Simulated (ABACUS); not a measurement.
# Fe (Im-3m) in ABACUS: further runs, part 2 of 2

ABACUS 3.10.1.

## 3. Equation of state, TM, collinear spin, ferromagnetic start, 11.30 Å³/atom (volume scaled by 0.94)

INPUT reads:

```
INPUT_PARAMETERS
suffix              Fe
calculation         scf
basis_type          pw
pseudo_dir          ./
symmetry            1
dft_functional      MGGA_X_TM+MGGA_C_TM
ecutwfc             104
pseudo_rcut         10
nspin               2
nbands              14
ks_solver           dav
smearing_method     fd
smearing_sigma      0.00367493
scf_thr             1e-08
scf_nmax            100
mixing_type         broyden
mixing_beta         0.4
cal_force           1
cal_stress          1
mixing_tau          1
kpar                4
```

STRU reads:

```
ATOMIC_SPECIES
Fe 55.8450 Fe_ONCV_PBE-1.2.upf

LATTICE_CONSTANT
1.8897261246

LATTICE_VECTORS
-1.4135427549 1.4135427549 1.4135427549
1.4135427549 -1.4135427549 1.4135427549
1.4135427549 1.4135427549 -1.4135427549

ATOMIC_POSITIONS
Cartesian

Fe
0.0
1
0.0000000000 0.0000000000 0.0000000000 1 1 1 mag 3
```

KPT reads:

```
K_POINTS
0
Gamma
8 8 8 0 0 0
```

Potentials or basis: SG15 ONCV 1.2 PBE, plane waves.

Launch:

```
> OMP_NUM_THREADS=1 mpirun -np 4 abacus > log
```

running log:

```text
ABACUS v3.10.1

               Atomic-orbital Based Ab-initio Computation at UStc

 ------------------------------------------------------------------------------------

 READING GENERAL INFORMATION
                           global_out_dir = OUT.Fe/
                           global_in_card = INPUT
                               pseudo_dir = ./
                              orbital_dir =
                                    DSIZE = 4
                                    GSIZE = 1

 READING UNITCELL INFORMATION
                                    ntype = 1
                  lattice constant (Bohr) = 1.88973
              lattice constant (Angstrom) = 1

 READING ATOM TYPE 1
                               atom label = Fe
                      L=0, number of zeta = 1
                      L=1, number of zeta = 1
                      L=2, number of zeta = 1
             number of atom for this type = 1
               magnetization of element 1 = 3

                        TOTAL ATOM NUMBER = 1
CARTESIAN COORDINATES ( UNIT =       1.889726124600 Bohr ).
    atom                   x                   y                   z     mag                  vx                  vy                  vz
tauc_Fe1            0.0000000000        0.0000000000        0.0000000000  3.0000        0.0000000000        0.0000000000        0.0000000000

                          Volume (Bohr^3) = 76.2401
                             Volume (A^3) = 11.2976

[... 370 lines left out ...]

 charge density convergence is achieved
 final etot is -3217.2688348 eV
 EFERMI = 19.214162718 eV

 STATE ENERGY(eV) AND OCCUPATIONS    NSPIN == 2
SPIN UP :
 1/8 kpoint (Cartesian) = 0.0000 0.0000 0.0000 (1409 pws)
       1       -68.9676     0.00195312
       2       -35.1431     0.00195312
       3       -35.1431     0.00195312
       4       -35.1431     0.00195312
       5        10.9724     0.00195312
       6        16.7672     0.00195312
       7        16.7672     0.00195312
       8        16.7672     0.00195312
       9        17.9274     0.00195312
      10        17.9274     0.00195312
      11        43.6029        0.00000
      12        43.6029        0.00000
      13        43.6029        0.00000
      14        48.8051        0.00000
[... 66 lines left out ...]
       1       -68.9357      0.0468750
       2       -35.3022      0.0468750
       3       -35.1862      0.0468750
       4       -35.1574      0.0468750
       5        12.7275      0.0468750
       6        16.4152      0.0468750
       7        16.4454      0.0468750
       8        17.6564      0.0468750
       9        17.8233      0.0468750
      10        18.0468      0.0468750
      11        37.4978        0.00000
      12        38.7762        0.00000
      13        43.3661        0.00000
      14        44.1556        0.00000

[... levels at 10 further k points ...]

------------------------------------------------------------------------------------------
 TOTAL-FORCE (eV/Angstrom)
------------------------------------------------------------------------------------------
                       Fe1         0.0000000000         0.0000000000         0.0000000000
------------------------------------------------------------------------------------------

----------------------------------------------------------------
 TOTAL-STRESS (KBAR)
----------------------------------------------------------------
        -2.2252954067         0.0000000000         0.0000000000
        -0.0000000000        -2.2252954067         0.0000000000
        -0.0000000000         0.0000000000        -2.2252954067
----------------------------------------------------------------
 TOTAL-PRESSURE: -2.225295 KBAR

 --------------------------------------------
 !FINAL_ETOT_IS -3217.2688347634211823 eV
 --------------------------------------------
```

Hardware: 4 MPI ranks of AMD EPYC 9R14 (Zen 4), shared host.

What came out:

```
Free energy            : -3217.2688 eV
Pressure               : -0.2 GPa
Band gap on the k mesh : none (metal or under the smearing width)
Net moment             : 2.39 μB per cell
Absolute moment        : 2.57 μB per cell
```

Caveat: the k mesh is coarse (spacing up to 0.39 Å⁻¹), so the values aren't converged; the potentials were made for another functional, which shifts forces and pressure.

## 4. Equation of state, TM, collinear spin, ferromagnetic start, 11.78 Å³/atom (volume scaled by 0.98)

INPUT is that of step 3.

STRU reads:

```
ATOMIC_SPECIES
Fe 55.8450 Fe_ONCV_PBE-1.2.upf

LATTICE_CONSTANT
1.8897261246

LATTICE_VECTORS
-1.4333151444 1.4333151444 1.4333151444
1.4333151444 -1.4333151444 1.4333151444
1.4333151444 1.4333151444 -1.4333151444

ATOMIC_POSITIONS
Cartesian

Fe
0.0
1
0.0000000000 0.0000000000 0.0000000000 1 1 1 mag 3
```

KPT is that of step 3.

Launch:

```
> OMP_NUM_THREADS=1 mpirun -np 4 abacus > log
```

It converged, with:

```yaml
Free_energy: -3217.2590 eV
Pressure: -5.9 GPa
Band_gap_on_the_k_mesh: none (metal or under the smearing width)
Net_moment: 2.51 μB per cell
Absolute_moment: 2.72 μB per cell
```

Caveat: the k mesh is coarse (spacing up to 0.39 Å⁻¹), so the values aren't converged; the potentials were made for another functional, which shifts forces and pressure.

## 5. Equation of state, TM, collinear spin, ferromagnetic start, 12.26 Å³/atom (volume scaled by 1.02)

INPUT is that of step 4.

STRU reads:

```
ATOMIC_SPECIES
Fe 55.8450 Fe_ONCV_PBE-1.2.upf

LATTICE_CONSTANT
1.8897261246

LATTICE_VECTORS
-1.4525565699 1.4525565699 1.4525565699
1.4525565699 -1.4525565699 1.4525565699
1.4525565699 1.4525565699 -1.4525565699

ATOMIC_POSITIONS
Cartesian

Fe
0.0
1
0.0000000000 0.0000000000 0.0000000000 1 1 1 mag 3
```

KPT is that of step 4.

Launch:

```
> OMP_NUM_THREADS=1 mpirun -np 4 abacus > log
```

Hardware: 4 MPI ranks of AMD EPYC 9R14 (Zen 4), shared host.

It converged, with:

```
Free energy            : -3217.2341 eV
Pressure               : -11.1 GPa
Band gap on the k mesh : none (metal or under the smearing width)
Net moment             : 2.60 μB per cell
Absolute moment        : 2.83 μB per cell
```

Caveat: the k mesh is coarse (spacing up to 0.38 Å⁻¹), so the values aren't converged; the potentials were made for another functional, which shifts forces and pressure.

## 6. Equation of state, TM, collinear spin, ferromagnetic start, 12.74 Å³/atom (volume scaled by 1.06)

INPUT is that of step 5.

STRU reads:

```
ATOMIC_SPECIES
Fe 55.8450 Fe_ONCV_PBE-1.2.upf

LATTICE_CONSTANT
1.8897261246

LATTICE_VECTORS
-1.4713013028 1.4713013028 1.4713013028
1.4713013028 -1.4713013028 1.4713013028
1.4713013028 1.4713013028 -1.4713013028

ATOMIC_POSITIONS
Cartesian

Fe
0.0
1
0.0000000000 0.0000000000 0.0000000000 1 1 1 mag 3
```

KPT is that of step 5.

Potentials or basis: SG15 ONCV 1.2 PBE, plane waves.

Launch:

```
> OMP_NUM_THREADS=1 mpirun -np 4 abacus > log
```

Results (log left out):

| Property | Result |
| --- | --- |
| Free energy | -3217.1930 eV |
| Pressure | -15.4 GPa |
| Band gap on the k mesh | none (metal or under the smearing width) |
| Net moment | 2.67 μB per cell |
| Absolute moment | 2.91 μB per cell |

Caveat: the k mesh is coarse (spacing up to 0.38 Å⁻¹), so the values aren't converged; the potentials were made for another functional, which shifts forces and pressure.

## 7. Equation of state, TM, collinear spin, ferromagnetic start

Potentials or basis: SG15 ONCV 1.2 PBE, plane waves.

No new run: the results of the series are fitted here.

What came out:

| Item | Value |
| --- | --- |
| Equilibrium volume | 11.18 Å³/atom (rough: see the caveat) |
| Bulk modulus | 91 GPa (rough) |

Energy against volume, from the lowest point:
```csv
volume (Å³/atom),energy (meV/atom)
11.298,0.00
11.778,9.86
12.259,34.74
12.740,75.84
```

Caveat: the k mesh is coarse (spacing up to 0.38 Å⁻¹), so the values aren't converged; the fit is doubtful: noisy points or a state that changes with volume; the minimum lies near or beyond the end of the volumes run; the potentials were made for another functional, which shifts forces and pressure.
